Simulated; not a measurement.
An 8-atom cell of SnSe (Pnma) from a materials database: a relaxation of cell and atoms in a plane-wave code (r2SCAN+rVV10). The starting cell comes from a relaxation with PBEsol.

```yaml
crystal:
  lattice:
    - [11.4828500277, 0.0, 0.0]
    - [0.0, 4.1564245123, 0.0]
    - [0.0, 0.0, 4.3582405884]
  atoms:
    - { symbol: Sn, position: [0.6188492357, 0.25, 0.5928969297] }
    - { symbol: Sn, position: [0.8811507643, 0.75, 0.0928969297] }
    - { symbol: Sn, position: [0.3811507643, 0.75, 0.4071030703] }
    - { symbol: Sn, position: [0.1188492357, 0.25, 0.9071030703] }
    - { symbol: Se, position: [0.1430988939, 0.75, 0.4790865325] }
    - { symbol: Se, position: [0.6430988939, 0.75, 0.0209134675] }
    - { symbol: Se, position: [0.3569011061, 0.25, 0.9790865325] }
    - { symbol: Se, position: [0.8569011061, 0.25, 0.5209134675] }
kpoints:
  mp_grid: { grid: [2, 6, 6] }
hamiltonian:
  xc: r2scan
  dispersion: rvv10
scf:
  occupations: { method: fermi_dirac, width: 0.03 }
relax:
  f_tol: 0.01
  cell: {}
  max_steps: 120
```

The trajectory has 8 recorded frames, each with fractional positions and then forces in eV/Å along x, y and z. Some frames, the last among them, repeat a geometry solved again on a basis re-selected at its cell; pressure is positive in compression.

Step 1: energy 0.0 meV/atom from step 1, largest force component 0.124 eV/Å, pressure +1.01 GPa; a = 11.483 Å, b = 4.156 Å, c = 4.358 Å, α = 90.00°, β = 90.00°, γ = 90.00°
```
Sn 0.6188 0.2500 0.5929     0.085   0.000   0.078
Sn 0.8812 0.7500 0.0929    -0.085   0.000   0.078
Sn 0.3812 0.7500 0.4071    -0.085   0.000  -0.078
Sn 0.1188 0.2500 0.9071     0.085   0.000  -0.078
Se 0.1431 0.7500 0.4791     0.124   0.000   0.101
Se 0.6431 0.7500 0.0209     0.124   0.000  -0.101
Se 0.3569 0.2500 0.9791    -0.124   0.000   0.101
Se 0.8569 0.2500 0.5209    -0.124   0.000  -0.101
```

Step 2: energy -3.6 meV/atom from step 1, largest force component 0.107 eV/Å, pressure -0.66 GPa; a = 11.923 Å, b = 4.209 Å, c = 4.459 Å, α = 90.00°, β = 90.00°, γ = 90.00°
```
Sn 0.6237 0.2500 0.6012    -0.052   0.000   0.036
Sn 0.8763 0.7500 0.1012     0.052   0.000   0.036
Sn 0.3763 0.7500 0.3988     0.052   0.000  -0.036
Sn 0.1237 0.2500 0.8988    -0.052   0.000  -0.036
Se 0.1503 0.7500 0.4870    -0.107   0.000   0.048
Se 0.6503 0.7500 0.0130    -0.107   0.000  -0.048
Se 0.3497 0.2500 0.9870     0.107   0.000   0.048
Se 0.8497 0.2500 0.5130     0.107   0.000  -0.048
```

Problem. Estimate where the relaxation ends.

Solution.
Step 3: energy -6.7 meV/atom from step 1, largest force component 0.060 eV/Å, pressure -0.26 GPa; a = 11.743 Å, b = 4.180 Å, c = 4.449 Å, α = 90.00°, β = 90.00°, γ = 90.00°
```
Sn 0.6219 0.2500 0.5900     0.003   0.000   0.060
Sn 0.8781 0.7500 0.0900    -0.003   0.000   0.060
Sn 0.3781 0.7500 0.4100    -0.003   0.000  -0.060
Sn 0.1219 0.2500 0.9100     0.003   0.000  -0.060
Se 0.1475 0.7500 0.4947    -0.013   0.000   0.035
Se 0.6475 0.7500 0.0053    -0.013   0.000  -0.035
Se 0.3525 0.2500 0.9947     0.013   0.000   0.035
Se 0.8525 0.2500 0.5053     0.013   0.000  -0.035
```

Step 4 (rejected): energy -5.4 meV/atom from step 1, largest force component 0.214 eV/Å, pressure +1.28 GPa; a = 11.604 Å, b = 4.087 Å, c = 4.549 Å, α = 90.00°, β = 90.00°, γ = 90.00°
```
Sn 0.6215 0.2500 0.6189    -0.214   0.000  -0.114
Sn 0.8785 0.7500 0.1189     0.214   0.000  -0.114
Sn 0.3785 0.7500 0.3811     0.214   0.000   0.114
Sn 0.1215 0.2500 0.8811    -0.214   0.000   0.114
Se 0.1475 0.7500 0.4817    -0.132   0.000  -0.072
Se 0.6475 0.7500 0.0183    -0.132   0.000   0.072
Se 0.3525 0.2500 0.9817     0.132   0.000  -0.072
Se 0.8525 0.2500 0.5183     0.132   0.000   0.072
```

Step 5: energy -8.2 meV/atom from step 1, largest force component 0.036 eV/Å, pressure +0.15 GPa; a = 11.624 Å, b = 4.143 Å, c = 4.506 Å, α = 90.00°, β = 90.00°, γ = 90.00°
```
Sn 0.6205 0.2500 0.6034    -0.036   0.000   0.027
Sn 0.8795 0.7500 0.1034     0.036   0.000   0.027
Sn 0.3795 0.7500 0.3966     0.036   0.000  -0.027
Sn 0.1205 0.2500 0.8966    -0.036   0.000  -0.027
Se 0.1469 0.7500 0.4888    -0.030   0.000   0.025
Se 0.6469 0.7500 0.0112    -0.030   0.000  -0.025
Se 0.3531 0.2500 0.9888     0.030   0.000   0.025
Se 0.8531 0.2500 0.5112     0.030   0.000  -0.025
```

Step 6: energy -8.7 meV/atom from step 1, largest force component 0.007 eV/Å, pressure 0.00 GPa; a = 11.585 Å, b = 4.137 Å, c = 4.550 Å, α = 90.00°, β = 90.00°, γ = 90.00°
```
Sn 0.6191 0.2500 0.6113    -0.001   0.000  -0.003
Sn 0.8809 0.7500 0.1113     0.001   0.000  -0.003
Sn 0.3809 0.7500 0.3887     0.001   0.000   0.003
Sn 0.1191 0.2500 0.8887    -0.001   0.000   0.003
Se 0.1467 0.7500 0.4885     0.007   0.000  -0.004
Se 0.6467 0.7500 0.0115     0.007   0.000   0.004
Se 0.3533 0.2500 0.9885    -0.007   0.000  -0.004
Se 0.8533 0.2500 0.5115    -0.007   0.000   0.004
```

Step 7: energy -8.8 meV/atom from step 1, largest force component 0.006 eV/Å, pressure -0.02 GPa; a = 11.580 Å, b = 4.124 Å, c = 4.571 Å, α = 90.00°, β = 90.00°, γ = 90.00°
```
Sn 0.6188 0.2500 0.6129     0.002   0.000   0.006
Sn 0.8812 0.7500 0.1129    -0.002   0.000   0.006
Sn 0.3812 0.7500 0.3871    -0.002   0.000  -0.006
Sn 0.1188 0.2500 0.8871     0.002   0.000  -0.006
Se 0.1469 0.7500 0.4879     0.000   0.000   0.006
Se 0.6469 0.7500 0.0121     0.000   0.000  -0.006
Se 0.3531 0.2500 0.9879     0.000   0.000   0.006
Se 0.8531 0.2500 0.5121     0.000   0.000  -0.006
```

Step 8: energy -8.8 meV/atom from step 1, largest force component 0.006 eV/Å, pressure -0.01 GPa; a = 11.580 Å, b = 4.124 Å, c = 4.571 Å, α = 90.00°, β = 90.00°, γ = 90.00°
```
Sn 0.6188 0.2500 0.6129     0.002   0.000   0.006
Sn 0.8812 0.7500 0.1129    -0.002   0.000   0.006
Sn 0.3812 0.7500 0.3871    -0.002   0.000  -0.006
Sn 0.1188 0.2500 0.8871     0.002   0.000  -0.006
Se 0.1469 0.7500 0.4879     0.000   0.000   0.006
Se 0.6469 0.7500 0.0121     0.000   0.000  -0.006
Se 0.3531 0.2500 0.9879     0.000   0.000   0.006
Se 0.8531 0.2500 0.5121     0.000   0.000  -0.006
```

In 7 steps the volume changed by +5.0 %; between the first SCF and the last, each on a basis chosen for its cell, the energy fell by 8.8 meV an atom. Final cell: it is orthorhombic, Pnma (No. 62); conventional cell a = 11.580 Å, b = 4.124 Å, c = 4.571 Å, 27.29 Å³ an atom. Sn has 3 Se at 2.75–2.77 Å; Se has 3 Sn at 2.75–2.77 Å.

Command: `dft run input.yaml --threads 4 --pin off --max-ram 4608MiB --backend cpu --events-out ev --progress --plain --runs-dir out`.

Problem. It ran on 4 threads of Arm Neoverse V1, with other jobs on the host. About how long did it take, and how much host memory at the peak?

Solution. About 2.6 min, with a peak of 1.6 GiB.

(Simulation; spin polarisation is off.)
